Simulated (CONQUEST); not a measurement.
# FeO (Wuestite) (Fm-3m) in CONQUEST: reference runs

Reference runs on FeO (Wuestite): the cell as given and a disturbed copy.

All numbers are computed with CONQUEST 1.3; they aren't measurements. Logs are shortened: lines on timing, memory, paths and dates and some standing lists are left out, and cuts for length are marked.

**1. The structure**

The structure is cubic, space group Fm-3m (No. 225). Conventional cell: a = 4.311 Å, b = 4.311 Å, c = 4.311 Å, α = 90.00°, β = 90.00°, γ = 90.00°. Fe (site symmetry m-3m) is surrounded by 6 O at 2.16 Å. Around O (site symmetry m-3m) lie 6 Fe at 2.16 Å.

**2. Single point, PBE, collinear spin, ferromagnetic start**

Conquest_input reads:

```
IO.Title FeO
IO.Coordinates coords.dat
IO.FractionalAtomicCoords T
IO.Iprint 2
IO.Iprint_init 1
General.NumberOfSpecies 2
General.PseudopotentialType hamann
AtomMove.TypeOfRun static
AtomMove.FullStress T
Grid.GridCutoff 150
DM.SolutionMethod diagon
Diag.MPMesh T
Diag.GammaCentred T
Diag.MPMeshX 9
Diag.MPMeshY 9
Diag.MPMeshZ 6
Diag.kT 0.00183747
minE.SCTolerance 1e-6
SC.MaxIters 100
IO.AtomChargeOutput T
Spin.SpinPolarised T
Spin.FixSpin F
SC.LinearMixingFactor 0.3
SC.MaxPulay 8
IO.DumpChargeDensity T
IO.DumpESPot T
%block ChemicalSpeciesLabel
1 55.850 Fe
2 16.000 O
%endblock
%block Fe
Atom.SpinNeUp 9.5000
Atom.SpinNeDn 6.5000
%endblock
%block O
Atom.SpinNeUp 3.0000
Atom.SpinNeDn 3.0000
%endblock
```

coords.dat reads:

```
    5.7602554479     0.0000000000     0.0000000000
    0.0000000000     5.7602554479     0.0000000000
    0.0000000000     0.0000000000     8.1462313780
4
  0.0000000000   0.0000000000   0.0000000000 1 T T T
  0.5000000000   0.5000000000   0.5000000000 1 T T T
  0.0000000000   0.0000000000   0.5000000000 2 T T T
  0.5000000000   0.5000000000   0.0000000000 2 T T T
```

Potentials or basis: PseudoDojo NC PBE, DZP, grid cutoff 150 Ha.

Run with:

```console
OMP_NUM_THREADS=1 Conquest
```

Log:

```text
Simulation cell dimensions:     5.7603 a0 x     5.7603 a0 x     8.1462 a0

      Atomic coordinates (a0)
         Atom         X         Y         Z  Species
            1    0.0000    0.0000    0.0000        1
            2    2.8801    2.8801    4.0731        1
            3    0.0000    0.0000    4.0731        2
            4    2.8801    2.8801    0.0000        2

         Monkhorst-Pack mesh:   9 x   9 x   6 gamma-centred
        This calculation includes non-local pseudopotentials,
         with a maximum core radius of      6.87869511

    Job title: FeO
    Job to be run: static calculation

    Ground state search:
      Support functions represented with PAO basis
      1:1 PAO to SF mapping
      Spin-polarised electrons; population difference free
      Solving for the K matrix using diagonalisation
      Using Fermi-Dirac smearing

    Integration grid size:     32 x   32 x   48

    Integration grid spacing:  0.180 a0 x 0.180 a0 x 0.170 a0

    Number of species:  2
    --------------------------------------------------------
    |   #  mass (au)  Charge (e)  SF Rad (a0)  NSF  Label  |
    --------------------------------------------------------
    |   1     55.850      16.000        7.200   19  Fe     |
    |   2     16.000       6.000        5.220   13  O      |
    --------------------------------------------------------
          SCF tolerance:                 0.00000100
          SCF iterations:               100

    The functional used will be GGA PBE96

           radial cut-off to be used is taken to be max PAO cut-off radius for this species:    6.878695

           greatest ang. mom. for making density from PAOs:  2

           radial cut-off to be used is taken to be max PAO cut-off radius for this species:    4.914330

           greatest ang. mom. for making density from PAOs:  2
    Minimum blocs/proc is      768. Maximum blocs/proc is      768
    set_atom_dens: In set_atomic_density, electrons (spin=1):      25.000000000000
    set_atom_dens: In set_atomic_density, electrons (spin=2):      19.000000000000
 matrix_size & matrix_size_padH =           64          64

    Screened ion int: energy:    -232.388724316040 Ha

    new_SC_potl: Starting.  Tolerance:  0.10000E-05

    PulayMixSC: Starting Pulay mixing, A_up =  0.300 A_dn =  0.300
    PulayMixSC: Spin populations are to be relaxed.
          Harris-Foulkes Energy            :      -283.703137440868943 Ha
          GroundState Energy (E-(1/2)TS)   :      -283.703613822566410 Ha
          Free Energy (E-TS)               :      -283.704090204263878 Ha
          DFT Total Energy                 :      -283.601792391169056 Ha
          Total number of electrons        :        43.999999999999389
          Number of electrons spin up      :        25.000000000000181
          Number of electrons spin down    :        18.999999999999204
          Spin polarisation (NeUP - NeDN)  :         6.000000000000977
    PulayMixSC: Pulay iteration     1 residual:              0.93100E-02
          Harris-Foulkes Energy            :      -283.682869493926546 Ha
          GroundState Energy (E-(1/2)TS)   :      -283.683498547176896 Ha
          Free Energy (E-TS)               :      -283.684127600427246 Ha
          DFT Total Energy                 :      -283.686300323073112 Ha
          Total number of electrons        :        44.000006753811604
          Number of electrons spin up      :        25.299361521602016
          Number of electrons spin down    :        18.700645232209585
          Spin polarisation (NeUP - NeDN)  :         6.598716289392431
    PulayMixSC: Pulay iteration     2 residual:              0.53188E-02
          Harris-Foulkes Energy            :      -283.691871263080202 Ha
          GroundState Energy (E-(1/2)TS)   :      -283.692300162607523 Ha
          Free Energy (E-TS)               :      -283.692729062134845 Ha
          DFT Total Energy                 :      -283.695138939322817 Ha
          Total number of electrons        :        44.000014077498946
          Number of electrons spin up      :        25.487759802016772
          Number of electrons spin down    :        18.512254275482174
          Spin polarisation (NeUP - NeDN)  :         6.975505526534597
    PulayMixSC: Pulay iteration     3 residual:              0.40572E-02
          Harris-Foulkes Energy            :      -283.700860173023955 Ha
          GroundState Energy (E-(1/2)TS)   :      -283.701264271567197 Ha
          Free Energy (E-TS)               :      -283.701668370110497 Ha
[... 45 lines left out ...]
          DFT Total Energy                 :      -283.700733476554831 Ha
          Total number of electrons        :        44.000002075177733
          Number of electrons spin up      :        26.001018076850229
          Number of electrons spin down    :        17.998983998327500
          Spin polarisation (NeUP - NeDN)  :         8.002034078522730
    PulayMixSC: Pulay iteration     9 residual:              0.20670E-05
          Harris-Foulkes Energy            :      -283.700733562980986 Ha
          GroundState Energy (E-(1/2)TS)   :      -283.701141688508585 Ha
          Free Energy (E-TS)               :      -283.701549814036127 Ha
          DFT Total Energy                 :      -283.700733483802196 Ha
          Total number of electrons        :        44.000008024437726
          Number of electrons spin up      :        26.001153577171223
          Number of electrons spin down    :        17.998854447266503
          Spin polarisation (NeUP - NeDN)  :         8.002299129904721
    PulayMixSC: Pulay iteration    10 residual:              0.38633E-05
          Harris-Foulkes Energy            :      -283.700733187502237 Ha
          GroundState Energy (E-(1/2)TS)   :      -283.701141332342104 Ha
          Free Energy (E-TS)               :      -283.701549477181970 Ha
          DFT Total Energy                 :      -283.700733186265552 Ha
          Total number of electrons        :        44.000023171015791
          Number of electrons spin up      :        26.001314711274865
          Number of electrons spin down    :        17.998708459740925
          Spin polarisation (NeUP - NeDN)  :         8.002606251533940
    PulayMixSC: Pulay iteration    11 residual:              0.72730E-06
    PulayMixSC: Reached SCF tolerance of  0.72730E-06 after     11 iterations
      | Number of electrons (u/d)=        26.001315       17.998708
      |* band energy as 2Tr[K.H] =       -51.546415193979875 Ha
      |  screened ion-ion energy =      -232.388724316040310 Ha
      |  Ha correction           =        -0.921577885279493 Ha
      |  XC correction           =         1.155994135037360 Ha
      | GS Energy as E-(1/2)TS   =      -283.701141332342104 Ha
      | Free Energy as E-TS      =      -283.701549477181970 Ha
      |* Harris-Foulkes energy   =      -283.700733187502237 Ha
      |* DFT total energy        =      -283.700733186265552 Ha
      |  estimated accuracy      =        -0.000000001236685 Ha

    force: Forces on atoms (Ha/a0)
    force:  Atom   X              Y              Z
    force:     1  -0.0000000000  -0.0000000000  -0.0000000000
    force:     2  -0.0000000000  -0.0000000000  -0.0000000000
    force:     3  -0.0000000000  -0.0000000000   0.0000000000
    force:     4  -0.0000000000  -0.0000000000   0.0000000000

    force: Maximum force :        0.00000000(Ha/a0) on atom         2 in z direction
    force: Force Residual:        0.00000000 Ha/a0
    force: Total stress:         -1.07542579     0.00000000     0.00000000 GPa
                             0.00000000    -1.07542579     0.00000000
                             0.00000000     0.00000000    -1.03402527
    force: Average pressure:      1.06162561 GPa

    force: Finished force
    get_E_and_F: Change in energy during last step of electronic optimisation:  0.37548E-06

    BIBLIOGRAPHY: Please consider citing the following references in the conquest.bib file

    CONQUEST:         Bowler2002pt, Miyazaki2004, Nakata2020
    Basis:            Bowler2019
    DM:               Bowler:2006xr
    Pseudopotentials: Hamann2013, Bowler2019
    XC functional:    Perdew1996
```

Run time: 6.5 min. Hardware: 1 thread of AMD EPYC 7B13 (Zen 3), shared host; peak memory 0.72 GiB.

What came out:

| Item | Value |
| --- | --- |
| Free energy | -7719.9124 eV |
| Pressure | 1.1 GPa |
| Band gap on the k mesh | none (metal or under the smearing width) |
| Net moment | 8.00 μB per cell |
| Site moments | Fe +3.69; O +0.31 μB |
| Mulliken charges | Fe +0.97; O -0.97 e |

Levels at points of the mesh, in eV from the Fermi level:
Spin up:
```
           k point  band 24  band 25  band 26  band 27  band 28  band 29
(0.00, 0.00, 0.00)    -3.05    -3.04    -3.04    -0.03     5.25     8.95
(0.00, 0.00, 0.50)    -2.84    -2.44    -2.44     3.87     3.87    12.16
```
Spin down:
| k point | band 16 | band 17 | band 18 | band 19 | band 20 | band 21 |
| --- | --- | --- | --- | --- | --- | --- |
| (0.00, 0.00, 0.00) | -3.35 | -2.13 | -0.73 | -0.73 | -0.73 | 0.22 |
| (0.00, 0.00, 0.50) | -4.20 | -1.46 | -1.46 | 0.44 | 0.44 | 0.44 |

Caveat: Mulliken charges move with the basis; the box holds several primitive cells, so bands are folded and the points are those of the box's own zone; moments can come out somewhat high in this basis; the basis of atomic orbitals isn't converged, which shifts pressures, moduli and gaps; semilocal functionals often make such compounds metallic where correlation or magnetic order opens a gap, which also shifts bond lengths; only a ferromagnetic start was run, and an antiferromagnetic order may lie lower in energy.

**3. Single point, PBE, collinear spin, ferromagnetic start (atoms moved at random, drawn with an rms of 0.05 Å)**

Edit Conquest_input of step 2 so:

```diff
@@ -24,4 +24,2 @@
 SC.MaxPulay 8
-IO.DumpChargeDensity T
-IO.DumpESPot T
 %block ChemicalSpeciesLabel
```

coords.dat reads:

```
    5.7602554479     0.0000000000     0.0000000000
    0.0000000000     5.7602554479     0.0000000000
    0.0000000000     0.0000000000     8.1462313780
4
  0.0261955000   0.0053645000   0.0051375000 1 T T T
  0.5261955000   0.5053645000   0.5051375000 1 T T T
  0.0041315000   0.0005385000   0.5135265000 2 T T T
  0.5041315000   0.5005385000   0.0135265000 2 T T T
```

Potentials or basis: PseudoDojo NC PBE, DZP, grid cutoff 150 Ha.

Run with:

```console
OMP_NUM_THREADS=1 Conquest
```

Log:

```text
Simulation cell dimensions:     5.7603 a0 x     5.7603 a0 x     8.1462 a0

      Atomic coordinates (a0)
         Atom         X         Y         Z  Species
            1    0.1509    0.0309    0.0419        1
            2    3.0310    2.9110    4.1150        1
            3    0.0238    0.0031    4.1833        2
            4    2.9039    2.8832    0.1102        2

         Monkhorst-Pack mesh:   9 x   9 x   6 gamma-centred
        This calculation includes non-local pseudopotentials,
         with a maximum core radius of      6.87869511

    Job title: FeO
    Job to be run: static calculation

    Ground state search:
      Support functions represented with PAO basis
      1:1 PAO to SF mapping
      Spin-polarised electrons; population difference free
      Solving for the K matrix using diagonalisation
      Using Fermi-Dirac smearing

    Integration grid size:     32 x   32 x   48

    Integration grid spacing:  0.180 a0 x 0.180 a0 x 0.170 a0

    Number of species:  2
    --------------------------------------------------------
    |   #  mass (au)  Charge (e)  SF Rad (a0)  NSF  Label  |
    --------------------------------------------------------
    |   1     55.850      16.000        7.200   19  Fe     |
    |   2     16.000       6.000        5.220   13  O      |
    --------------------------------------------------------
          SCF tolerance:                 0.00000100
          SCF iterations:               100

    The functional used will be GGA PBE96

           radial cut-off to be used is taken to be max PAO cut-off radius for this species:    6.878695

           greatest ang. mom. for making density from PAOs:  2

           radial cut-off to be used is taken to be max PAO cut-off radius for this species:    4.914330

           greatest ang. mom. for making density from PAOs:  2
    Minimum blocs/proc is      768. Maximum blocs/proc is      768
    set_atom_dens: In set_atomic_density, electrons (spin=1):      25.000000000000
    set_atom_dens: In set_atomic_density, electrons (spin=2):      19.000000000000
 matrix_size & matrix_size_padH =           64          64

    Screened ion int: energy:    -232.379102357618 Ha

    new_SC_potl: Starting.  Tolerance:  0.10000E-05

    PulayMixSC: Starting Pulay mixing, A_up =  0.300 A_dn =  0.300
    PulayMixSC: Spin populations are to be relaxed.
          Harris-Foulkes Energy            :      -283.702941082163306 Ha
          GroundState Energy (E-(1/2)TS)   :      -283.703411781503632 Ha
          Free Energy (E-TS)               :      -283.703882480844015 Ha
          DFT Total Energy                 :      -283.600705550835528 Ha
          Total number of electrons        :        43.999999999999801
          Number of electrons spin up      :        24.999999999999901
          Number of electrons spin down    :        18.999999999999904
          Spin polarisation (NeUP - NeDN)  :         5.999999999999996
    PulayMixSC: Pulay iteration     1 residual:              0.92919E-02
          Harris-Foulkes Energy            :      -283.682251813519770 Ha
          GroundState Energy (E-(1/2)TS)   :      -283.682883209543661 Ha
          Free Energy (E-TS)               :      -283.683514605567609 Ha
          DFT Total Energy                 :      -283.685675683804106 Ha
          Total number of electrons        :        44.000004464746844
          Number of electrons spin up      :        25.299347509585427
          Number of electrons spin down    :        18.700656955161417
          Spin polarisation (NeUP - NeDN)  :         6.598690554424010
    PulayMixSC: Pulay iteration     2 residual:              0.53099E-02
          Harris-Foulkes Energy            :      -283.691174761083232 Ha
          GroundState Energy (E-(1/2)TS)   :      -283.691602663475578 Ha
          Free Energy (E-TS)               :      -283.692030565867924 Ha
          DFT Total Energy                 :      -283.694506265081145 Ha
[... 59 lines left out ...]
          Harris-Foulkes Energy            :      -283.699979238321362 Ha
          GroundState Energy (E-(1/2)TS)   :      -283.700390538799581 Ha
          Free Energy (E-TS)               :      -283.700801839277744 Ha
          DFT Total Energy                 :      -283.699979106834746 Ha
          Total number of electrons        :        44.000018042838796
          Number of electrons spin up      :        26.001360473937059
          Number of electrons spin down    :        17.998657568901738
          Spin polarisation (NeUP - NeDN)  :         8.002702905035321
    PulayMixSC: Pulay iteration    10 residual:              0.49042E-05
          Harris-Foulkes Energy            :      -283.699979180675484 Ha
          GroundState Energy (E-(1/2)TS)   :      -283.700390487704112 Ha
          Free Energy (E-TS)               :      -283.700801794732797 Ha
          DFT Total Energy                 :      -283.699979178778335 Ha
          Total number of electrons        :        44.000018403794513
          Number of electrons spin up      :        26.001370510809288
          Number of electrons spin down    :        17.998647892985229
          Spin polarisation (NeUP - NeDN)  :         8.002722617824059
    PulayMixSC: Pulay iteration    11 residual:              0.89175E-06
    PulayMixSC: Reached SCF tolerance of  0.89175E-06 after     11 iterations
      | Number of electrons (u/d)=        26.001371       17.998648
      |* band energy as 2Tr[K.H] =       -51.545041827057275 Ha
      |  screened ion-ion energy =      -232.379102357617654 Ha
      |  Ha correction           =        -0.932525995986341 Ha
      |  XC correction           =         1.156699450047295 Ha
      | GS Energy as E-(1/2)TS   =      -283.700390487704112 Ha
      | Free Energy as E-TS      =      -283.700801794732797 Ha
      |* Harris-Foulkes energy   =      -283.699979180675484 Ha
      |* DFT total energy        =      -283.699979178778335 Ha
      |  estimated accuracy      =        -0.000000001897149 Ha

    force: Forces on atoms (Ha/a0)
    force:  Atom   X              Y              Z
    force:     1  -0.0041256269  -0.0014845779   0.0024056160
    force:     2  -0.0041256294  -0.0014845787   0.0024056210
    force:     3   0.0051452585   0.0011699091  -0.0025527462
    force:     4   0.0051452896   0.0011699154  -0.0025527412

    force: Maximum force :        0.00514529(Ha/a0) on atom         4 in x direction
    force: Force Residual:        0.00544843 Ha/a0
    force: Total stress:         -1.71696822    -0.24695945    -0.09868607 GPa
                            -0.24695945    -2.10702415    -0.04980534
                            -0.09868607    -0.04980534    -0.92496238
    force: Average pressure:      1.58298492 GPa

    force: Finished force
    get_E_and_F: Change in energy during last step of electronic optimisation:  0.57646E-07

    BIBLIOGRAPHY: Please consider citing the following references in the conquest.bib file

    CONQUEST:         Bowler2002pt, Miyazaki2004, Nakata2020
    Basis:            Bowler2019
    DM:               Bowler:2006xr
    Pseudopotentials: Hamann2013, Bowler2019
    XC functional:    Perdew1996
```

Run time: 6.1 min. Hardware: 1 thread of AMD EPYC 7B13 (Zen 3), shared host; peak memory 0.72 GiB.

Results:

| Property | Result |
| --- | --- |
| Pressure | 1.6 GPa |
| Band gap on the k mesh | none (metal or under the smearing width) |
| Net moment | 8.00 μB per cell |
| Site moments | Fe +3.69; O +0.31 μB |
| Mulliken charges | Fe +0.97; O -0.97 e |

Levels at points of the mesh, in eV from the Fermi level:
Spin up:
| k point | band 24 | band 25 | band 26 | band 27 | band 28 | band 29 |
| --- | --- | --- | --- | --- | --- | --- |
| (0.00, 0.00, 0.00) | -3.04 | -3.03 | -3.03 | -0.03 | 5.22 | 8.96 |
| (0.00, 0.00, 0.50) | -2.79 | -2.40 | -2.40 | 3.86 | 3.86 | 12.17 |
Spin down:
```tsv
k point	band 14	band 15	band 16	band 17	band 18	band 19	band 20	band 21	band 22	band 23
(0.00, 0.00, 0.00)	-3.42	-3.41	-3.40	-2.05	-0.71	-0.69	-0.65	0.26	0.29	0.76
(0.00, 0.00, 0.50)	-4.23	-4.23	-4.23	-1.41	-1.41	0.34	0.34	0.44	0.44	0.63
```

Caveat: Mulliken charges move with the basis; the box holds several primitive cells, so bands are folded and the points are those of the box's own zone; moments can come out somewhat high in this basis; the real-space grid is too coarse here: the forces don't sum to zero and aren't listed, and the energy moves when atoms move against the grid; the basis of atomic orbitals isn't converged, which shifts pressures, moduli and gaps; semilocal functionals often make such compounds metallic where correlation or magnetic order opens a gap, which also shifts bond lengths; only a ferromagnetic start was run, and an antiferromagnetic order may lie lower in energy.

**4. Comparison with measurements**

Step 2. The gap isn't set beside the deposited one, since this odd mesh misses points on the zone boundary.
